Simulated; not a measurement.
Which state of YbIn$_{2}$Ni comes out lowest in this cell?

We look at YbIn$_{2}$Ni: an experimental structure (space group Cmcm), with 8 atoms per cell. Source: COD entry 1537001; it may be a high-temperature, high-pressure or metastable form.

```
Ni Yb In
1.0
     2.15335   -5.16500    0.00000
     2.15335    5.16500    0.00000
     0.00000    0.00000    7.58100
Ni Yb In
2 2 4
Direct
  0.21878 0.78122 0.75000
  0.78122 0.21878 0.25000
  0.93779 0.06221 0.75000
  0.06221 0.93779 0.25000
  0.64803 0.35197 0.55237
  0.35197 0.64803 0.05237
  0.35197 0.64803 0.44763
  0.64803 0.35197 0.94763
```

Site labels below count the atoms in this order, from 1.

Computed with DFT, PBE+U, PAW, plane waves, scalar-relativistic.

| Setting | Value |
| --- | --- |
| Hubbard term (Dudarev form) | U − J = 6.2 eV on Ni d; U − J = 6.2 eV on Yb f, on Löwdin-orthonormalised all-electron atomic orbitals |
| Plane-wave cutoff | 420 eV |
| k-point mesh | 5×5×3 (Γ-centred) |
| Occupations | Gaussian smearing, 0.05 eV |
| Valence electrons | 136 |

Spin–orbit coupling is left out, so orbital moments of the f shell are missing. A static U favours moments and orbital order; the result depends on U and need not be the measured state. The U is a test value, not one fitted to this metal, and a U on a metal's d shells tends to overstate moments.

Only collinear orders within this cell were tried; the true ground state may need a larger cell.

**Question.** Which state comes out lowest among 5 converged runs with various starts and settings? Give the order, the site moments and the gap.

**Answer.** Non-magnetic, no gap on the k-mesh.

**Question.** Which atoms feel the largest force in the lowest state, and how large is it?

**Answer.** Yb3, Yb4: 0.06 eV/Å.

The run behind this (8 atoms in its input) took 40 s on 2 threads of Arm Neoverse V1. Launch command: `dft run input.yaml --threads 2 --pin off --max-ram 5120MiB --backend cpu --events-out ev --progress --plain --runs-dir out`. The host was shared, and the program was a development build.
